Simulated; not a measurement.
Before relaxation, C put at a top O site (IrO2, P4_2/mnm (No. 136), (1 0 0) face):

```yaml
crystal:
  lattice:
    - [3.15357, 0.00000, 0.00000]
    - [0.00000, 4.47149, 0.00000]
    - [0.00000, 0.00000, 27.41729]
  atoms:
    - { symbol: O, position: [0.50000, 0.19122, 0.31002] }
    - { symbol: Ir, position: [0.00000, 0.00000, 0.34121] }
    - { symbol: O, position: [0.50000, 0.80878, 0.37239] }
    - { symbol: O, position: [0.00000, 0.30878, 0.39157] }
    - { symbol: Ir, position: [0.50000, 0.50000, 0.42275] }
    - { symbol: O, position: [0.00000, 0.69122, 0.45394] }
    - { symbol: O, position: [0.50000, 0.19288, 0.47390] }
    - { symbol: Ir, position: [0.00000, 0.99772, 0.50509] }
    - { symbol: O, position: [0.50000, 0.78841, 0.53348] }
    - { symbol: O, position: [0.00000, 0.28763, 0.55747] }
    - { symbol: Ir, position: [0.50000, 0.49831, 0.58718] }
    - { symbol: O, position: [0.00000, 0.63776, 0.62145] }
    - { symbol: C, position: [0.00000, 0.63776, 0.67324] }
```

These are results of DFT PBEsol, scalar-relativistic, plane waves, PAW, not measurements. Plane waves to 420 eV, a k mesh through Γ of 9×7×1 on the computed 13-atom cell and Gaussian smearing (0.10 eV); no spin polarisation. A dipole correction removes the field between periodic images along c.

Atoms 1, 2, 3, 4, 5, 6 (counted from 1) are held. The cell is fixed. Force threshold 0.03 eV/Å.

(1) Where does it end?

The end is the local minimum or symmetric point that this start leads to.

Spin–orbit coupling is left out, which can shift energies with elements as heavy as these. Spin polarisation was left out, and a magnetic state may lie lower.

Answers

(1) The energy falls by 2.692 eV in 11 steps, to:

```
CELL_PARAMETERS angstrom
3.15357 0.00000 0.00000
0.00000 4.47149 0.00000
0.00000 0.00000 27.41729
ATOMIC_POSITIONS crystal
O 0.50000 0.19122 0.31002
Ir 0.00000 0.00000 0.34121
O 0.50000 0.80878 0.37239
O 0.00000 0.30878 0.39157
Ir 0.50000 0.50000 0.42275
O 0.00000 0.69122 0.45394
O 0.50000 0.19582 0.47416
Ir 0.00000 0.99747 0.50463
O 0.50000 0.79043 0.53291
O 0.00000 0.27601 0.56001
Ir 0.50000 0.48320 0.58983
O 0.00000 0.71734 0.62571
C 0.00000 0.45079 0.64230
```

Cost: 1 run of about 13 core-minutes, on Arm Neoverse V1 (shared hosts).